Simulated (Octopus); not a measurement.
SnSe under changes of volume

One of the cells (27.271 Å³/atom); the others are scaled copies at fixed shape and fractional positions:

```
CELL_PARAMETERS angstrom
0.00000 3.01000 3.01000
3.01000 0.00000 3.01000
3.01000 3.01000 0.00000
ATOMIC_POSITIONS crystal
Sn 0.00000 0.00000 0.00000
Se 0.50000 0.50000 0.50000
```

Measurements of this composition are mostly on another form, of space group No. 62.

```yaml
Program: Octopus 16.4
Functional: PBEsol
Potentials_or_basis: pseudodojo_pbesol (PseudoDojo 0.4, PBEsol)
Grid_spacing: 0.129 Å
k_mesh: 8 × 8 × 8
Occupations: fermi-dirac, width 0.05 eV
Spin: no spin polarisation
```

| volume (Å³/atom) | energy over the lowest point (meV/atom) | gap on the mesh (eV) |
| --- | --- | --- |
| 25.635 | ? | ? |
| 26.180 | 2.73 | 0.75 |
| 26.725 | 0.00 | 0.72 |
| 27.271 | 2.65 | 0.65 |
| 27.816 | 5.05 | 0.56 |
| 28.362 | 14.32 | 0.48 |
| 28.907 | 24.10 | 0.41 |

**Question.** What does the run at 25.635 Å³/atom give?

**Answer.** Energy over the lowest point 7.90 meV/atom; gap on the mesh 0.77 eV.

Worked out: A Birch-Murnaghan fit of order 3 (a polynomial in V^(-2/3)) to the other rows has its minimum at 26.80 Å³/atom with B0 = V·E''(V) = 49 GPa (rough, since the energies scatter). It gives 8.43 meV/atom at 25.635 Å³/atom, against the run's 7.90. A parabola through the other rows of the gap, of slope -1.78 eV per unit of ln V there, extrapolates to 0.80 eV, against the run's 0.77.

Energies are extrapolated to zero smearing.

Caveats: spin-orbit coupling is left out, which moves the levels of the heavy elements.

A mesh can miss the band edges.

Of two of the runs behind this (PBEsol equation of state; inputs of 2 atoms), the shorter took 7 min of wall time and the longer 8.5 min, on one thread of AMD EPYC 7R43 (Zen 3) or Arm Neoverse V2. Launch command: `OMP_NUM_THREADS=1 octopus > out.log`. The hosts were shared, so the times are rough.
